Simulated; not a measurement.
SbAs: pressure against volume scale

Periodic Kohn-Sham DFT of a crystal at fixed atoms, scaled to volume_scale times the given cell; pressure positive in compression, energy less spherical unpolarised free atoms, largest_vzz the field gradient of largest size among the nuclei. The results are calculated, by an electronic-structure code.

The cell before it is scaled or strained (space group R-3m, No. 166):
```
SbAs
1.0
      2.0127     1.1621     3.6123
     -2.0127     1.1621     3.6123
      0.0000    -2.3241     3.6123
Sb As
1 1
Direct
  0.50000 0.50000 0.50000
  0.00000 0.00000 0.00000
```

Settings of every row: method frozen-core PAW; functional PBE; relativity scalar; k mesh 10x10x10; filling fermi-dirac; smearing width 0.05 eV; wave cutoff 420 eV; paw set soft_2.

Atom start moment: 0 on all atoms.

Limits: field gradient without spin-orbit coupling on heavy atoms; no gap: field gradients move with the k mesh; no spin-orbit coupling on heavy atoms.

| row | volume scale | V (Å³/atom) | pressure (GPa) | largest V_zz (1e21 V/m^2) |
| --- | --- | --- | --- | --- |
| 1 | 0.9405 | 23.838 | 3.218 | 4.433 |
| 2 | 0.98 | 24.839 | 0.191 | 4.373 |
| 3 | 1 | 25.347 | -1.101 | 4.339 |
| 4 | 1.02 | 25.853 | -2.259 | 4.316 |
| 5 | 1.06 | 26.867 | ? | ? |

Question: what pressure should row 5 give?

Worked fit of pressure. Take u = (V_r/V)^(2/3) − 1 with V_r = 25.093 Å³ an atom, which is twice the finite (Eulerian) strain; such expansions in the strain, on which the Birch-Murnaghan equation of state is built, carry the rest volume and the bulk modulus. The shown rows have u = 0.0348, 0.00681, -0.00669, -0.0197. Least squares give pressure = −0.4743 + 96.148 × u + 285.64 × u² GPa; a straight line predicts inner rows, each left out in turn, worse (root mean square 0.13 against 0.0076 GPa). The rows lie off it by 0.000, -0.003, 0.004, -0.001. The pressure vanishes at u = 0.0049, or V = 24.91 Å³ an atom, and there the bulk modulus at fixed shape and fractions is B = −V dP/dV = (2/3)(1 + u) dP/du = 66.3 GPa. Letting shape and atoms relax would as a rule lower it, by much in layered, chain or molecular crystals. The withheld row has u = -0.04452, so the fit gives −0.4743 + 96.148 × (-0.04452) + 285.64 × (-0.04452)² = -4.189 GPa.

The calculation gave -4.231 GPa. The fit lies 0.042 GPa (0.56 % of the column's range) above it; its largest miss of a shown row is 0.004 GPa. This row lies beyond the range of the fit.

The other values of row 5: largest V_zz 4.305 1e21 V/m^2.

Time and hardware: 5 timed runs behind this (inputs of 2 atoms) needed 11 to 29 s of wall time each (median 12 s), on one thread (processor not recorded). The program was a development build.
